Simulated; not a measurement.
Runs of the program on Te2Pd (Merenskyite). The structure is trigonal, space group P-3m1 (No. 164). The conventional cell has a = 4.037 Å, b = 4.037 Å, c = 5.126 Å, α = 90.00°, β = 90.00°, γ = 120.00°. Around Te (site symmetry 3m) lie 3 Pd at 2.66 Å. Pd (site symmetry -3m) has 6 Te at 2.66 Å as nearest neighbours.

```tsv
task	level	cell	k mesh	cutoff (eV)	smearing	gap on the mesh (eV)	pressure (GPa)	relaxed volume (Å³/atom)	largest force (eV/Å)
relaxation of cell and atoms	PBEsol+D3(BJ)	relaxed	8 × 8 × 5	-	fermi-dirac 0.05 eV	-	0.0	22.77	-
band structure	LDA	as given	8 × 8 × 5	265	fermi-dirac 0.05 eV	-	0.3	-	0.56
relaxation of cell and atoms	PBEsol+D4	relaxed	8 × 8 × 5	-	fermi-dirac 0.05 eV	-	0.0	23.25	-
phonons	LDA	as given	6 × 6 × 4	286	fermi-dirac 0.05 eV	none	-	-	0.57
single point	PBE	as given	6 × 6 × 4	265	fermi-dirac 0.02 eV	none	(b)	-	(a)
```

Alike in all rows: potentials or basis all-electron LAPW, scalar-relativistic; no spin polarisation; basis error allowed 0.002 eV/atom.

Q: Estimate the missing entries.

A: (a) 0.97; (b) 6.8.

Caveats: the cell's inner coordinates are idealised or old, which leaves forces on the atoms (some runs); the k mesh is thin for a metal, which can move the energy by tens of meV per atom (some runs); spin-orbit coupling is left out, which moves the levels of the heavy elements (some runs); a metal's response needs a denser mesh (some runs).

A k mesh can miss the band edges, and the runs leave out spin-orbit coupling on Pd, Te.

A gap of «none» marks a metal or a gap under the smearing width.

Wall time of the runs: PBE single point (3 atoms), 19 s; LDA band structure (3 atoms), 42 s; PBEsol+D3(BJ) cell relaxation (3 atoms), 2 min; PBEsol+D4 cell relaxation (3 atoms), 2.1 min; LDA phonon run, 2.5 min. They ran on 2 threads of Intel Xeon at 2.5 GHz (Skylake/Cascade Lake). The times give a sense of scale, and aren't a controlled comparison. The hosts were shared, so the times are rough. The program was a development build.
